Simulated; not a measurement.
**Ti3AlC2: uniaxial strain along a**

An exercise on one series of results from a longer session: the logs are not shown, and one member is left open.

The COD entry's cell or inner coordinates are ideal or old and differ from later refinements, so a difference from it is no clean test against experiment.

Method: DFT r2SCAN, scalar-relativistic, plane waves, PAW.

3 further runs of the same task are left out: 3 set aside as unsound or not needed.

## The starting structure

Symmetry: P6_3/mmc, No. 194, hexagonal system. The conventional cell has a = 3.069 Å, b = 3.069 Å, c = 18.632 Å, α = 90.00°, β = 90.00°, γ = 120.00°. Ti (site symmetry -3m) is surrounded by 6 C at 2.19 Å. Around Ti (site symmetry 3m) lie 3 C at 2.07 Å. Al (site symmetry -6m2) is surrounded by 6 Ti at 2.90 Å and 6 Al at 3.07 Å. Around C (site symmetry 3m) lie 6 Ti at 2.07 to 2.19 Å.

As a file:

```
CELL_PARAMETERS angstrom
3.06907 0.00000 0.00000
-1.53454 2.65789 0.00000
0.00000 0.00000 18.63169
ATOMIC_POSITIONS crystal
Ti 0.00000 0.00000 0.00000
Ti 0.00000 0.00000 0.50000
Ti 0.33333 0.66667 0.12710
Ti 0.66667 0.33333 0.62710
Ti 0.33333 0.66667 0.37290
Ti 0.66667 0.33333 0.87290
Al 0.00000 0.00000 0.25000
Al 0.00000 0.00000 0.75000
C 0.33333 0.66667 0.56942
C 0.66667 0.33333 0.06942
C 0.33333 0.66667 0.93058
C 0.66667 0.33333 0.43058
```

It is the result of an earlier relaxation at this level (volume 12.67 Å³/atom; gap on the mesh: none (metal)).

Set-up of the first run:

The input, input.yaml:

```yaml
crystal:
  lattice:
    - [3.0690711193, 0.0, 0.0]
    - [-1.5345355596, 2.6578935553, 0.0]
    - [0.0, 0.0, 18.6316885062]
  atoms:
    - { symbol: Ti, position: [0.0, 0.0, 0.0] }
    - { symbol: Ti, position: [0.0, 0.0, 0.5] }
    - { symbol: Ti, position: [0.3333333333, 0.6666666667, 0.1270963032] }
    - { symbol: Ti, position: [0.6666666667, 0.3333333333, 0.6270963032] }
    - { symbol: Ti, position: [0.3333333333, 0.6666666667, 0.3729036968] }
    - { symbol: Ti, position: [0.6666666667, 0.3333333333, 0.8729036968] }
    - { symbol: Al, position: [0.0, 0.0, 0.25] }
    - { symbol: Al, position: [0.0, 0.0, 0.75] }
    - { symbol: C, position: [0.3333333333, 0.6666666667, 0.5694243654] }
    - { symbol: C, position: [0.6666666667, 0.3333333333, 0.0694243654] }
    - { symbol: C, position: [0.3333333333, 0.6666666667, 0.9305756346] }
    - { symbol: C, position: [0.6666666667, 0.3333333333, 0.4305756346] }
basis:
  ecutwfc: 500
kpoints:
  mp_grid: { grid: [12, 12, 2] }
hamiltonian:
  xc: r2scan
scf:
  occupations: { method: gaussian, width: 0.1 }
output:
  forces: true
  stress: true
  eigenvalues: true
```

Launch:

```sh
> dft run input.yaml --threads 2 --pin off --max-ram 5120MiB --backend cpu --events-out ev --progress --plain --runs-dir out
```

Among the steps run: Reference cell for the strains; At -1.0 %; At +1.0 %; At -2.0 %; At +2.0 %.

One table of the session follows, with a row left open; its other results are not shown here.

Lengths are those of the vectors of the cell that was run; stresses in GPa:

| strain (%) | ΔE (meV/atom) | a (Å) | b (Å) | c (Å) |
| --- | --- | --- | --- | --- |
| -2.0 | 5.7 | 3.008 | 3.062 | 18.699 |
| -1.0 | 1.4 | 3.038 | 3.065 | 18.665 |
| +0.0 | 0.0 | 3.069 | 3.069 | 18.632 |
| +1.0 | ? | ? | ? | ? |
| +2.0 | 5.3 | 3.130 | 3.077 | 18.566 |

Estimate the missing values for strain (%) = +1.0.

Worked estimate for «ΔE (meV/atom)». A straight line through the neighbours (0.0, 0.0) and (2.0, 5.3) gives 0.0 + (5.3 − 0.0) × (1.0 − 0.0) / (2.0 − 0.0) = 2.6; a parabola fitted to 3 rows on both sides gives 1.3.

As computed: ΔE (meV/atom): 1.4; a (Å): 3.100; b (Å): 3.073; c (Å): 18.598. In «ΔE (meV/atom)» the line misses by +1.2 and the parabola by -0.1.

ΔE is over the unstrained cell. Stress in GPa, positive in compression, on the Cartesian axes of the input. 

Limits of these values: Warnings in the runs' records: symmetry narrowed by cell relaxation.

Wall times with 12 atoms in the input: r2SCAN single point, 18 s; r2SCAN cell relaxation (5 runs), 79 s to 2.8 min each. They ran on 2 threads of various AMD EPYC, Arm Neoverse and Intel Xeon processors. Each time covers all that its run computed. The hosts were shared, and the program was a development build.
